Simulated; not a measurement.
**Ga: how the settings move a relaxation**

Aim: see which settings change the result for Ga, by how much, and at what cost.

Method: reference: DFT, PBEsol, all-electron LAPW, scalar-relativistic.

## Step 1: The structure to begin with

Symmetry: P2_1/m, No. 11, monoclinic system. Conventional cell: a = 2.900 Å, b = 3.170 Å, c = 4.316 Å, α = 90.00°, β = 109.63°, γ = 90.00°. Ga (site symmetry m) is surrounded by 8 Ga at 2.70 to 2.90 Å.

The space group P2_1/m holds at a tolerance of 0.01 Å; at 0.001 Å the coordinates give P-1. 

Structure file:

```xyz
2
Lattice="1.4500 -4.0650 0.0000 1.4500 4.0650 0.0000 0.0000 0.0000 3.1700" Properties=species:S:1:pos:R:3 pbc="T T T"
Ga    1.4863   -3.0553    0.7840
Ga    1.4170    2.8919    2.3723
```

## Step 2: The reference run

Contents of input.yaml:

```yaml
crystal:
  lattice:
    - [1.45, -4.065, 0.0]
    - [1.45, 4.065, 0.0]
    - [0.0, 0.0, 3.17]
  atoms:
    - { symbol: Ga, position: [0.88830816, 0.13669605, 0.2473129] }
    - { symbol: Ga, position: [0.13292319, 0.84434594, 0.74836617] }
kpoints:
  mp_grid: { grid: [8, 8, 7] }
scf:
  occupations: { method: fermi_dirac, width: 0.05 }
hamiltonian:
  xc: pbesol
  pseudopotentials: { kind: all_electron, lapw: { basis_error: 0.001 } }
output:
  forces: true
  stress: true
relax:
  f_tol: 0.01
  max_steps: 80
```

The run is started by

```sh
> dft run input.yaml --threads 1 --pin off --max-ram 2048MiB --backend cpu --events-out ev --progress --plain --runs-dir out
```

Excerpt of the output:

```text
[...]
Basis set: ecut = 273.9450045241516 eV, 369 PW (Γ), FFT grids on a1+a2, a2, a3, exchange–correlation at level 2
[...]
k-points: 226 of 448
[...]
SCF iter   1: F=—  HF=-105720.113300 eV  |F-HF|=—  |Δ(HF+E_count)|=         —  Δρ=1.35e-2  dr2=4.52e-2  ethr=1.07e-4  ⟨swp⟩=3.0  Hψ=38776  notcnv=0
preconditioner: auto → Kerker (q_TF=auto, 2.782 Å⁻¹)  [metal: Δε(μ)=0.010 eV  Ē_g=17.524 eV  σ=0.050 eV  W_gap=0.05  n_scr=12 (ndim 8)  ℏωp=31.0 eV  f_vac=0.000  D(μ)=0.93/eV (n_scr^D=4)]
SCF iter   2: F=—  HF=-105720.048513 eV  |F-HF|=—  |Δ(HF+E_count)|=   6.48e-2  Δρ=7.84e-3  dr2=1.83e-2  ethr=1.07e-4  ⟨swp⟩=2.0  Hψ=17628  notcnv=0
[...]
relax step   1: F+E_penalty+E_count = -105720.03326943 eV  Δ(F+E_penalty+E_count) = +0.000e0 eV  max|allowed force component| = 1.285e-1 eV/Å  Δτ_max = 0.0000 Å  (7 SCF iters, dr2 threshold 2.50e-6 eV, accepted)
[...]
relax step   2: F+E_penalty+E_count = -105720.03540182 eV  Δ(F+E_penalty+E_count) = -2.132e-3 eV  max|allowed force component| = 2.015e-2 eV/Å  Δτ_max = 0.0155 Å  (5 SCF iters, dr2 threshold 1.03e-6 eV, accepted)
[...]
relax step   3: F+E_penalty+E_count = -105720.03570305 eV  Δ(F+E_penalty+E_count) = -3.012e-4 eV  max|allowed force component| = 1.431e-2 eV/Å  Δτ_max = 0.0090 Å  (5 SCF iters, accepted)
[...]
SCF iter   4: F=—  HF=-105720.035967 eV  |F-HF|=—  |Δ(HF+E_count)|=   2.13e-7  Δρ=1.42e-5  dr2=7.31e-8  ethr=1.29e-8  ⟨swp⟩=2.0  Hψ=16556  notcnv=0
SCF iter   5: F=-105720.035965 eV  HF=-105720.035965 eV  |F-HF|=1.87e-8  |Δ(HF+E_count)|=   1.17e-6  Δρ=1.13e-5  dr2=4.08e-8  ethr=1.74e-10  ⟨swp⟩=3.0  Hψ=18472  notcnv=0
[...]
relax step   4: F+E_penalty+E_count = -105720.03596543 eV  Δ(F+E_penalty+E_count) = -2.624e-4 eV  max|allowed force component| = 1.725e-3 eV/Å  Δτ_max = 0.0161 Å  (5 SCF iters, accepted)
SCF converged after 5 iterations
Free energy (F): -105720.035965 eV
[...]
E sigma→0 (E₀):  -105720.032102 eV
[...]
Fermi energy:    11.865925 eV
[...]
  P = ⅓ Tr σ = -1.9264 GPa (-19.264 kbar)
--- Relaxed structure (4 steps of the walk, 4 accepted, 0 SCFs on fresh bases) ---
[...]
```

Wall time 1.8 min (1 thread, shared host).

## Step 3: Changing settings: xc r2scan

input.yaml: that of step 2 with these lines changed.

```diff
@@ -13,3 +13,3 @@
 hamiltonian:
-  xc: pbesol
+  xc: r2scan
   pseudopotentials: { kind: all_electron, lapw: { basis_error: 0.001 } }
```

The run is started by

```sh
> dft run input.yaml --threads 1 --pin off --max-ram 2048MiB --backend cpu --events-out ev --progress --plain --runs-dir out
```

The program printed, shortened:

```text
LAPW: plane waves up to 8.477 Å⁻¹, error target 1.0e-3 eV per atom; small_component_spin mean_spin; Ga in spheres of 1.308 Å, 21 of its electrons in bands, Dirac shells []
[...]
Pseudopotentials: kind: all_electron
Pseudopotential: Ga, LAPW, valence charge 21, Koelling and Harmon's equation, gaussian nucleus
Functional definition: r2SCAN
[...]
Crystal: 2 atoms, lattice volume = 37.370 Å³
Basis set: ecut = 273.7999481523125 eV, 369 PW (Γ), FFT grids on a1+a2, a2, a3, exchange–correlation at level 3
Bands: 26, of which v1, the nominal top of the filled ones, is band 21 counted from 1 (20 counted from 0)
Symmetry: 2 space group operations
Space group: P-1 (ITA 2), of the structure as read, at distance tolerance 3.3e-5 Å
k-points: 226 of 448
[...]
SCF iter   1: F=—  HF=-105817.434995 eV  |F-HF|=—  |Δ(HF+E_count)|=         —  Δρ=1.30e-2  dr2=4.28e-2  dr2_τ=3.83e-3  ethr=1.01e-4  ⟨swp⟩=3.0  Hψ=38647  notcnv=0
[...]
the basis was enlarged: its passes take 121.7 KiB over the memory plan, 1 of 1 planned eigensolver slots
[...]
relax step   1: F+E_penalty+E_count = -105817.51271019 eV  Δ(F+E_penalty+E_count) = +0.000e0 eV  max|allowed force component| = 1.614e-1 eV/Å  Δτ_max = 0.0000 Å  (7 SCF iters, dr2 threshold 2.50e-6 eV, accepted)
[...]
relax step   3: F+E_penalty+E_count = -105817.51646841 eV  Δ(F+E_penalty+E_count) = -4.080e-4 eV  max|allowed force component| = 1.501e-2 eV/Å  Δτ_max = 0.0105 Å  (6 SCF iters, accepted)
[...]
relax step   4: F+E_penalty+E_count = -105817.51668279 eV  Δ(F+E_penalty+E_count) = -2.144e-4 eV  max|allowed force component| = 1.333e-3 eV/Å  Δτ_max = 0.0125 Å  (6 SCF iters, accepted)
[...]
SCF iter   2: F=-105817.516683 eV  HF=-105817.516683 eV  |F-HF|=1.33e-8  |Δ(HF+E_count)|=   7.23e-7  Δρ=5.01e-6  dr2=9.14e-9  dr2_τ=5.18e-11  ethr=3.68e-11  ⟨swp⟩=3.0  Hψ=17283  notcnv=0
[...]
SCF converged after 2 iterations
Free energy (F): -105817.516683 eV
[...]
E sigma→0 (E₀):  -105817.513751 eV
Entropy (-TS):   -0.005864 eV (-2.932 meV/atom)
Fermi energy:    11.942952 eV
[...]
--- Forces (eV/Å), atoms counted from 1 ---
  atom   1  Ga    -0.00133142    -0.00049358     0.00073422
  atom   2  Ga     0.00133142     0.00049358    -0.00073422
[...]
--- Stress (GPa, compression-positive) ---
       -0.974523       0.003713      -0.000020
        0.003713      -1.056120      -0.000936
       -0.000020      -0.000936      -2.619051
  P = ⅓ Tr σ = -1.5499 GPa (-15.499 kbar)
--- Relaxed structure (4 steps of the walk, 4 accepted, 0 SCFs on fresh bases) ---
  F+E_penalty+E_count = -105817.51668279 eV   max|allowed force component| = 1.333e-3 eV/Å
  atoms:
    - { symbol: Ga, position: [0.8745812829172629, 0.1274067764219008, 0.2477178595981] }
    - { symbol: Ga, position: [0.14665006708273715, 0.8536352135780993, 0.7479612104018999] }
```

Wall time 2.4 min (1 thread, shared host).

After a change of functional the difference of the totals has no physical meaning; the pressure goes from -1.9 to -1.5 GPa.

## Step 4: All runs together

| run | ending | energy change | pressure (GPa) | gap (eV) | force (eV/Å) | cycles | time |
| --- | --- | --- | --- | --- | --- | --- | --- |
| reference | converged | - | -1.9 | 0.00 | 0.00 | 22 | 1.8 min |
| 1: xc r2scan | converged | not comparable | -1.5 | 0.00 | 0.00 | 27 | 2.4 min |

What this shows: After a change of functional the difference of the totals has no physical meaning; the pressure goes from -1.9 to -1.5 GPa.
